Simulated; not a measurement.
## TaC: single point with PBE

TaC:

```
Ta C
1.0
     0.00000    2.22300    2.22300
     2.22300    0.00000    2.22300
     2.22300    2.22300    0.00000
Ta C
1 1
Direct
  0.00000 0.00000 0.00000
  0.50000 0.50000 0.50000
```

```json
{"Program": "unnamed code", "Task": "single point", "Functional": "PBE", "Potentials or basis": "built-in PAW", "Cutoff": "420 eV (not typed: the program's choice for these potentials)", "k mesh": "10 × 10 × 10", "Occupations": "gaussian, width 0.025 eV", "Spin": "no spin polarisation"}
```

- Pressure: 6.6 GPa
- Band gap on the k mesh: none (metal or under the smearing width)

Levels at points of the mesh, in eV from the Fermi level:
| k point | band 7 | band 8 | band 9 | band 10 | band 11 | band 12 |
| --- | --- | --- | --- | --- | --- | --- |
| (0.00, 0.00, 0.00) | -1.26 | -1.26 | -0.42 | -0.42 | -0.42 | 0.75 |
| (0.00, 0.00, -0.50) | -5.45 | -5.45 | 2.84 | 2.84 | 3.82 | 5.44 |
| (0.00, -0.50, -0.50) | -4.50 | -1.70 | -1.70 | 2.73 | 4.23 | 4.23 |

Run time: 0.6 s on 2 threads of Intel(R) Xeon(R) 6975P-C (Granite Rapids), with other jobs on the host, peak memory 0.34 GiB.

Caveat: the pressure holds a Pulay correction of +0.3 GPa for the finite cutoff. The run has no spin-orbit coupling, so splittings on Ta are missing.
